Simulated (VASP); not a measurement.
# k-point mesh for one kind of calculation, how far the need varies

VASP 6.6.1, energy difference of two geometries. Wanted: energy difference within 0.125 meV/atom.

How a row was found: one setting at a time is tightened, the rest of the input stays as it is, and the loosest value from which all tighter runs agree with the tightest within half of the tolerance is taken.

| Material | Functional | k mesh (largest spacing, 1/Å) |
|---|---|---|
| Ir (P6_3/mmc) | LDA | 18 × 18 × 10 (0.15) |
| SnSe₂ (P-3m1) | PBEsol | 11 × 11 × 6 (0.17) |
| Ge (P6_3/mmc) | r2SCAN | 10 × 10 × 6 (0.18) |
| CdSe (F-43m) | LDA | 8 × 8 × 8 (0.22) |
| CaS (Fm-3m) | PBE | 6 × 6 × 6 (0.32) |
| C (Fd-3m) | LAK | 7 × 7 × 7 (0.44) |
| AlN (P6_3mc) | revPBE | 4 × 4 × 3 (0.58) |
| SiO₂ (P3_121) | SCAN | 3 × 3 × 2 (0.58) |

The spacing is the largest over the three reciprocal axes, with the factor 2π.

Cost: 8 timed runs behind this (inputs of 2 to 9 atoms) took 9.6 min to 2.1 h of wall time each (median 16 min), on 1 to 8 MPI ranks of various AMD EPYC and Intel Xeon processors. The hosts were shared, so the times are rough.
